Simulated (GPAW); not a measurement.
# K2Se (Fm-3m) in GPAW: a series of runs

One crystal, K2Se, is run at these levels: LDA; tasks: band structure, equation of state.

Program: GPAW 26.7.0. These are calculated values, not measurements. Logs are shortened: lines on timing, memory, paths and dates and some standing lists are left out, and cuts for length are marked. The log counts tension as positive stress, the text compression.

## Step 1: The crystal as given

The structure is cubic, space group Fm-3m (No. 225). Conventional cell: a = 7.676 Å, b = 7.676 Å, c = 7.676 Å, α = 90.00°, β = 90.00°, γ = 90.00°. Se (site symmetry m-3m) has 8 K at 3.32 Å as nearest neighbours. K (site symmetry -43m) has 4 Se at 3.32 Å as nearest neighbours.

## Step 2: Band structure, LDA

run.py

```python
from ase import Atoms
from ase.dft.bandgap import bandgap
from ase.io import write
from ase.units import GPa
from gpaw import GPAW, PW

atoms = Atoms(['Se', 'K', 'K'],
              cell=[[0.0, 3.838, 3.838],
                    [3.838, 0.0, 3.838],
                    [3.838, 3.838, 0.0]],
              scaled_positions=[[0.0, 0.0, 0.0],
                                [0.75, 0.75, 0.75],
                                [0.25, 0.25, 0.25]],
              pbc=True)

calc = GPAW(mode=PW(600),
            xc='LDA',
            kpts={'size': (6, 6, 6), 'gamma': True},
            occupations={'name': 'fermi-dirac', 'width': 0.05},
            nbands=22,
            convergence={'density': 1e-05, 'energy': 1e-05},
            maxiter=150,
            txt='gpaw.txt')
atoms.calc = calc
energy = atoms.get_potential_energy()
forces = atoms.get_forces()
stress = atoms.get_stress()
calc.write('gs.gpw')
write('result.traj', atoms)
print(f'Energy: {energy:.6f} eV')
print('Forces (eV/A):')
print(forces.round(4))
print('Stress (GPa):', (stress / GPa).round(3))
print('Fermi level:', round(calc.get_fermi_level(), 4), 'eV')
print(f'Gap: {bandgap(calc)[0]:.4f} eV, direct: {bandgap(calc, direct=True)[0]:.4f} eV')

path = atoms.cell.bandpath('GXWKGLUWLK,UX', npoints=60, eps=1e-4)
bs_calc = calc.fixed_density(kpts=path, symmetry='off', nbands=41,
                             convergence={'bands': 'CBM+6.0', 'eigenstates': 1e-6}, txt='bands.txt')
bs = bs_calc.band_structure()
bs.write('bs.json')
print(f'Gap on the path: {bandgap(bs_calc)[0]:.4f} eV')
```

Potentials or basis: the program's PAW data sets (release 1.2.1) made for this functional, pw.

On the command line:

```bash
$ OMP_NUM_THREADS=1 python run.py
```

gpaw.txt:

```text
__  _  _
 | _ |_)|_||  |
 |__||  | ||/\| - 26.7.0

Input parameters:
  mode=PW(ecut=600.0),
  convergence={'density': 1e-05, 'energy': 1e-05},
  kpts=MonkhorstPack(size=(6, 6, 6), gamma=True),
  maxiter=150,
  nbands=22,
  occupations=Occupations(name='fermi-dirac', width=0.05),
  xc=XC(name='LDA')

Diagonalizing LCAO Hamiltonian
Converting LCAO to pw mode

                         K

             K

       Se

Atoms  # Å, Bohr magnetons
|   | symbol |        x |        y |        z |    initial magnetic moments |
|---|--------|----------|----------|----------|-----------------------------|
| 0 |     Se | 0.000000 | 0.000000 | 0.000000 | ( 0.0000,  0.0000,  0.0000) |
| 1 |      K | 5.757000 | 5.757000 | 5.757000 | ( 0.0000,  0.0000,  0.0000) |
| 2 |      K | 1.919000 | 1.919000 | 1.919000 | ( 0.0000,  0.0000,  0.0000) |

Unit cell  # Å
| periodic |        x |        y |        z |  lengths |    angles |
|----------|----------|----------|----------|----------|-----------|
|      yes | 0.000000 | 3.838000 | 3.838000 | 5.427752 | 60.000000 |
|      yes | 3.838000 | 0.000000 | 3.838000 | 5.427752 | 60.000000 |
|      yes | 3.838000 | 3.838000 | 0.000000 | 5.427752 | 60.000000 |

Number of symmetries: 48
Symmetry operations  # r_c * U_cc + t_c -> r_c
|    | kind |            matrix            |
|----|------|------------------------------|
|  0 |  σ   |  1, 0, 0,  1, 0,-1,  1,-1, 0 |
|  1 |  C2  |  1, 0, 0,  1,-1, 0,  1, 0,-1 |
|  2 |  E   |  1, 0, 0,  0, 1, 0,  0, 0, 1 |
|  3 |  σ   |  1, 0, 0,  0, 0, 1,  0, 1, 0 |
|  4 |  C4  |  1, 0,-1,  1, 0, 0,  1,-1, 0 |
|  5 |  S6  |  1, 0,-1,  1,-1, 0,  1, 0, 0 |
|  6 |  σ   |  1, 0,-1,  0, 1,-1,  0, 0,-1 |
|  7 |  C3  |  1, 0,-1,  0, 0,-1,  0, 1,-1 |
|  8 |  S6  |  1,-1, 0,  1, 0, 0,  1, 0,-1 |
|  9 |  C4  |  1,-1, 0,  1, 0,-1,  1, 0, 0 |
| 10 |  C3  |  1,-1, 0,  0,-1, 1,  0,-1, 0 |
| 11 |  σ   |  1,-1, 0,  0,-1, 0,  0,-1, 1 |
| 12 |  σ   |  0, 1, 0,  1, 0, 0,  0, 0, 1 |
| 13 |  C4  |  0, 1, 0,  0, 1,-1, -1, 1, 0 |
| 14 |  C3  |  0, 1, 0,  0, 0, 1,  1, 0, 0 |
| 15 |  S6  |  0, 1, 0, -1, 1, 0,  0, 1,-1 |
| 16 |  C2  |  0, 1,-1,  1, 0,-1,  0, 0,-1 |
| 17 |  σ   |  0, 1,-1,  0, 1, 0, -1, 1, 0 |
| 18 |  S4  |  0, 1,-1,  0, 0,-1,  1, 0,-1 |
| 19 |  C4  |  0, 1,-1, -1, 1, 0,  0, 1, 0 |
| 20 |  C3  |  0, 0, 1,  1, 0, 0,  0, 1, 0 |
| 21 |  σ   |  0, 0, 1,  0, 1, 0,  1, 0, 0 |
| 22 |  S6  |  0, 0, 1,  0,-1, 1, -1, 0, 1 |
| 23 |  C4  |  0, 0, 1, -1, 0, 1,  0,-1, 1 |
| 24 |  S4  |  0, 0,-1,  1, 0,-1,  0, 1,-1 |
| 25 |  C3  |  0, 0,-1,  0, 1,-1,  1, 0,-1 |
| 26 |  C2  |  0, 0,-1,  0,-1, 0, -1, 0, 0 |
| 27 |  S6  |  0, 0,-1, -1, 0, 0,  0,-1, 0 |
| 28 |  S4  |  0,-1, 1,  1,-1, 0,  0,-1, 0 |
| 29 |  C4  |  0,-1, 1,  0, 0, 1, -1, 0, 1 |
| 30 |  C2  |  0,-1, 1,  0,-1, 0,  1,-1, 0 |
| 31 |  σ   |  0,-1, 1, -1, 0, 1,  0, 0, 1 |
| 32 |  C3  |  0,-1, 0,  1,-1, 0,  0,-1, 1 |
| 33 |  S6  |  0,-1, 0,  0, 0,-1, -1, 0, 0 |
| 34 |  S4  |  0,-1, 0,  0,-1, 1,  1,-1, 0 |
| 35 |  C2  |  0,-1, 0, -1, 0, 0,  0, 0,-1 |
| 36 |  C2  | -1, 1, 0,  0, 1, 0,  0, 1,-1 |
| 37 |  S6  | -1, 1, 0,  0, 1,-1,  0, 1, 0 |
| 38 |  S4  | -1, 1, 0, -1, 0, 1, -1, 0, 0 |
| 39 |  C3  | -1, 1, 0, -1, 0, 0, -1, 0, 1 |
| 40 |  S6  | -1, 0, 1,  0, 0, 1,  0,-1, 1 |
| 41 |  C2  | -1, 0, 1,  0,-1, 1,  0, 0, 1 |
| 42 |  C3  | -1, 0, 1, -1, 1, 0, -1, 0, 0 |
| 43 |  S4  | -1, 0, 1, -1, 0, 0, -1, 1, 0 |
| 44 |  C2  | -1, 0, 0,  0, 0,-1,  0,-1, 0 |
| 45 |  i   | -1, 0, 0,  0,-1, 0,  0, 0,-1 |
| 46 |  σ   | -1, 0, 0, -1, 1, 0, -1, 0, 1 |
| 47 |  C2  | -1, 0, 0, -1, 0, 1, -1, 1, 0 |

BZ-sampling:
  Number of BZ points: 216
  Number of IBZ points: 16

  Monkhorst-Pack size: [6, 6, 6]
  Monkhorst-Pack shift: [0.08333333333333333, 0.08333333333333333, 0.08333333333333333]

K-points  # in reciprocal-cell coordinates
|     |                                coordinates |     weight |
|-----|--------------------------------------------|------------|
|   0 | (  0.00000000,   0.00000000,   0.00000000) | 0.00462963 |
|   1 | (  0.16666667,   0.16666667,   0.00000000) | 0.02777778 |
|   2 | (  0.16666667,   0.16666667,   0.16666667) | 0.03703704 |
|   3 | (  0.33333333,   0.16666667,   0.16666667) | 0.05555556 |
|   4 | (  0.33333333,   0.33333333,  -0.33333333) | 0.05555556 |
|   5 | (  0.33333333,   0.33333333,   0.00000000) | 0.02777778 |
|   6 | (  0.33333333,   0.33333333,   0.16666667) | 0.11111111 |
|   7 | (  0.33333333,   0.33333333,   0.33333333) | 0.03703704 |
|   8 | (  0.50000000,   0.33333333,  -0.33333333) | 0.11111111 |
|   9 | (  0.50000000,   0.33333333,  -0.16666667) | 0.05555556 |
| ... |                                            |            |
|  15 | (  0.50000000,   0.50000000,   0.50000000) | 0.01851852 |

Plane wave coefficients: 3812
Cutoff: 600.0 eV

Spin-components: 1 (collinear spins)
Bands:           22
Projectors:      15
Spin-degeneracy: 2
Datatype:        complex128

Parallelization:
  kpt:    1
  domain: 1
  band:   1

Density:
  Valence electrons: 24.0
  Components: 1
  Grid points: [32 32 32]
  Charge: 0.0  # |e|

Potential:
  Grid points: [32 32 32]

species:
  Se:
    name:    Selenium
    Z:       34.0
    valence: 6
    core:    28
    charge:  0.0  # [|e|]
    compensation charges:
      type: gauss
      rc: 0.27  # [Å]
      lmax: 2
    cutoffs:
      filter: 1.77  # [Å]
      core: 2.67  # [Å]
    projectors
    | kind |    occ | energy [eV] | rcut [Å] |
    |------|--------|-------------|----------|
    |   4s |  2.000 |     -17.472 |    0.847 |
    |   4p |  4.000 |      -6.656 |    1.005 |
    |    s |        |       9.739 |    0.847 |
    |    p |        |      20.555 |    1.005 |
    |    d |        |       0.000 |    0.847 |

    Using partial waves for Se as LCAO basis

  K:
    name:    Potassium
    Z:       19.0
    valence: 9
    core:    10
    charge:  0.0  # [|e|]
    compensation charges:
      type: gauss
      rc: 0.35  # [Å]
      lmax: 2
    cutoffs:
      filter: 1.91  # [Å]
      core: 1.27  # [Å]
    projectors
    | kind |    occ | energy [eV] | rcut [Å] |
    |------|--------|-------------|----------|
    |   3s |  2.000 |     -35.177 |    1.122 |
    |   4s |  1.000 |      -2.428 |    1.122 |
    |   3p |  6.000 |     -18.839 |    1.106 |
    |    p |        |       8.373 |    1.106 |
    |    d |        |       0.000 |    0.937 |

    Using partial waves for K as LCAO basis

Reference energy: -98698.513611  # eV

eigensolver:
  PPCG
  Converge bands: occupied
  niter=2

density mixing:
  MSR1-Mixer
  Pratt-step length: 0.05
  Maximum mixing coefficient: 0.75
  Old densities: 10
  SVD Regularization: 0.005
  Good broyden scale: 1.0
  Trust region scale: 1.0
  Backstep threshold: 4.0
  History deletion threshold: 6.0
  Fourier metric: weight=20.0, sigma=0.015

occupation numbers:
  Fermi-Dirac:
    width: 0.0500  # eV

poisson solver:
  ecut: 4800.0  # eV

xc functional:
  name: None

convergence criteria:
[... 6 lines left out ...]
|iter     | |      energy | eigst |  dens |
|---------|-|-------------|-------|-------|
|iter:   1| |  -11.218425 | -0.07 |       |
|iter:   2| |  -11.024519 | -2.14 | -1.10 |
|iter:   3| |  -10.295408 | -1.57 | -1.14 |
|iter:   4| |  -10.274003 | -2.82 | -1.59 |
|iter:   5| |  -10.271485 | -3.78 | -1.94 |
|iter:   6| |  -10.271518 | -5.00 | -2.60 |
|iter:   7| |  -10.271525c| -6.05 | -3.36 |
|iter:   8| |  -10.271525c| -7.01 | -3.92 |
|iter:   9| |  -10.271525c| -7.65c| -4.99 |
|iter:  10| |  -10.271525c| -8.06c| -5.53c|

Converged in 10 steps
Energy contributions relative to reference atoms: (reference = -98698.513611)

Energy contributions:
  Kinetic:          -0.063102
  Coulomb:           1.897069
  Zero:             -1.338486
  External:          0.000000
  Xc:              -10.767007
  Entropy:          -0.000000
  Spinorbit:         0.000000
  ----------------------------
  Free energy:     -10.271525
  Extrapolated:    -10.271525

dipole moment: (-28.320610, -28.320610, -28.320610)  # |e|*Ang

Fermi level: 2.022
Eigenvalues  # (at kpt = [0.000, 0.000, 0.000])
| band index |      eig [eV] | occ [0-2] |
|------------|---------------|-----------|
|          0 |       -28.010 |     2.000 |
|        ... |               |           |
|          4 |       -11.823 |     2.000 |
|          5 |       -11.635 |     2.000 |
|          6 |       -11.635 |     2.000 |
|          7 |       -11.635 |     2.000 |
|          8 |        -9.130 |     2.000 |
|          9 |         0.817 |     2.000 |
[... 8 lines left out ...]
|         18 |         8.503 |     0.000 |
|         19 |         8.503 |     0.000 |
|        ... |               |           |
|         21 |        10.427 |     0.000 |

Gap: 1.903 eV
Transition (v -> c):
  (s=0, k=12, n=11, [0.50, 0.50, 0.00]) -> (s=0, k=0, n=12, [0.00, 0.00, 0.00])
Direct/indirect transitions are different
Direct gap: 2.040 eV
Transition at: (s=0, k=0, n=11, [0.00, 0.00, 0.00])

Forces  # eV/Ang
|        x |        y |        z |
|----------|----------|----------|
|  0.00000 | -0.00000 |  0.00000 |  # Se   0
|  0.00000 |  0.00000 | -0.00000 |  # K    1
| -0.00000 | -0.00000 |  0.00000 |  # K    2

Stress tensor  # eV/Ang^3
|        x |         y |         z |
|----------|-----------|-----------|
| 0.009378 |  0.000000 |  0.000000 |
| 0.000000 |  0.009378 | -0.000000 |
| 0.000000 | -0.000000 |  0.009378 |

# Writing to gs.gpw (mode='')
```

Run time: 99 s. Hardware: 1 thread of Intel Xeon Platinum 8375C at 2.90GHz (Ice Lake), shared host; peak memory 0.43 GiB.

What came out:

| Item | Value |
| --- | --- |
| Free energy | -10.2715 eV |
| Pressure | -1.5 GPa |
| Band gap on the k mesh | 1.90 eV, indirect (least direct gap 2.04 eV) |
| Band gap along the path | 1.90 eV, indirect (least direct gap 2.04 eV) |

Levels at the corners of the path, in eV from the valence-band top:
| point | band 10 | band 11 | band 12 | band 13 | band 14 | band 15 |
| --- | --- | --- | --- | --- | --- | --- |
| Γ | -0.14 | -0.14 | -0.14 | 1.90 | 5.16 | 5.16 |
| X | -0.80 | 0.00 | 0.00 | 3.19 | 4.74 | 6.20 |
| W | -0.42 | -0.42 | -0.02 | 3.43 | 5.34 | 5.34 |
| K | -0.60 | -0.24 | 0.00 | 3.44 | 4.95 | 5.93 |
| Γ | -0.14 | -0.14 | -0.14 | 1.90 | 5.16 | 5.16 |
| L | -0.70 | -0.03 | -0.03 | 4.27 | 4.51 | 5.36 |
| U | -0.60 | -0.24 | 0.00 | 3.44 | 4.95 | 5.93 |
| W | -0.42 | -0.42 | -0.02 | 3.43 | 5.34 | 5.34 |
| L | -0.70 | -0.03 | -0.03 | 4.27 | 4.51 | 5.36 |
| K | -0.60 | -0.24 | 0.00 | 3.44 | 4.95 | 5.93 |
| U | -0.60 | -0.24 | 0.00 | 3.44 | 4.95 | 5.93 |
| X | -0.80 | 0.00 | 0.00 | 3.19 | 4.74 | 6.20 |

## Step 3: Equation of state, LDA

run.py

```python
from ase import Atoms
from ase.eos import EquationOfState
from ase.io import Trajectory
from ase.units import GPa
from gpaw import GPAW, PW

atoms = Atoms(['Se', 'K', 'K'],
              cell=[[0.0, 3.838, 3.838],
                    [3.838, 0.0, 3.838],
                    [3.838, 3.838, 0.0]],
              scaled_positions=[[0.0, 0.0, 0.0],
                                [0.75, 0.75, 0.75],
                                [0.25, 0.25, 0.25]],
              pbc=True)

traj = Trajectory('eos.traj', 'w')
volumes, energies = [], []
for x in [0.94, 0.96, 0.98, 1.0, 1.02, 1.04, 1.06]:
    a = atoms.copy()
    a.set_cell(atoms.cell * x**(1 / 3), scale_atoms=True)
    calc = GPAW(mode=PW(600),
                xc='LDA',
                kpts={'size': (6, 6, 6), 'gamma': True},
                occupations={'name': 'fermi-dirac', 'width': 0.05},
                nbands=22,
                convergence={'density': 1e-05, 'energy': 1e-05},
                maxiter=150,
                txt=f'eos-{x:.2f}.txt')
    a.calc = calc
    energies.append(a.get_potential_energy(force_consistent=True))
    volumes.append(a.get_volume())
    p = -a.get_stress()[:3].mean() / GPa
    calc.write(f'eos-{x:.2f}.gpw')
    traj.write(a)
    print(f'{x:.2f} {volumes[-1]:10.4f} A^3 {energies[-1]:14.6f} eV {p:9.3f} GPa', flush=True)

v0, e0, B = EquationOfState(volumes, energies, eos='birchmurnaghan').fit()
print(f'V0 = {v0:.4f} A^3, E0 = {e0:.6f} eV, B0 = {B / GPa:.2f} GPa')
```

Potentials or basis: the program's PAW data sets (release 1.2.1) made for this functional, pw.

On the command line:

```bash
$ OMP_NUM_THREADS=1 python run.py
```

It took 1.9 min on 1 thread of Intel Xeon Platinum 8375C at 2.90GHz (Ice Lake), shared host; peak memory 0.32 GiB.

Results (log left out):

```yaml
Equilibrium_volume: "34.51 Å³/atom (rough: see the caveat)"
Bulk_modulus: 21 GPa (rough)
```

Energy against volume, from the lowest point:
| volume (Å³/atom) | energy (meV/atom) |
| --- | --- |
| 35.428 | 0.00 |
| 36.182 | 3.28 |
| 36.936 | 8.18 |
| 37.690 | 14.53 |
| 38.444 | 22.14 |
| 39.197 | 30.90 |
| 39.951 | 40.65 |

Caveat: the minimum lies near or beyond the end of the volumes run.
